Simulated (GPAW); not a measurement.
A run of GPAW 26.7.0 is set up as follows.

run.py

```python
from ase import Atoms
from ase.filters import FrechetCellFilter
from ase.io import write
from ase.optimize import BFGS
from gpaw import GPAW, PW, setup_paths

setup_paths.insert(0, '.')

atoms = Atoms(['Ta', 'Ta'],
              cell=[[2.9003720726, 0.0, 0.0],
                    [-1.4501860363, 2.5117958953, 0.0],
                    [0.0, 0.0, 5.166274]],
              scaled_positions=[[0.3333333333, 0.6666666667, 0.25],
                                [0.6666666667, 0.3333333333, 0.75]],
              pbc=True)

calc = GPAW(mode=PW(600),
            xc='PBEsol',
            kpts={'size': (8, 8, 4), 'gamma': True},
            occupations={'name': 'fermi-dirac', 'width': 0.05},
            nbands=26,
            convergence={'density': 1e-05, 'forces': 0.0001},
            maxiter=150,
            txt='gpaw.txt')
atoms.calc = calc
opt = BFGS(FrechetCellFilter(atoms), trajectory='relax.traj', logfile='-')
done = opt.run(fmax=0.02, steps=60)
calc.write('gs.gpw')
write('result.traj', atoms)
print('Converged:', done)
print('Cell:', atoms.cell.cellpar().round(4))
print('Volume:', round(atoms.get_volume(), 4))
print(atoms.get_scaled_positions().round(5))
```

Potentials or basis: PAW data sets generated in the run's folder for this functional, pw.

Run with:

```bash
$ gpaw-setup -f PBEsol Ta
$ OMP_NUM_THREADS=1 python run.py
```

(1) What does it give for the band gap on the k mesh?

(2) Estimate the space group after relaxing (to 0.05 Å).

(3) What does it give for the relaxed cell?

Answers

(1) none (metal or under the smearing width).

(2) P6_3/mmc (No. 194).

(3) a = 2.872 Å, b = 2.872 Å, c = 5.081 Å, α = 90.00°, β = 90.00°, γ = 120.00°.

Caveat: the real-space grid changes only in steps as the cell moves.

Timing: the PBEsol cell relaxation behind this (2 atoms in its input) took 1.7 min of wall time on one thread of Arm Neoverse V1. The host was shared with other jobs, which can slow a run.
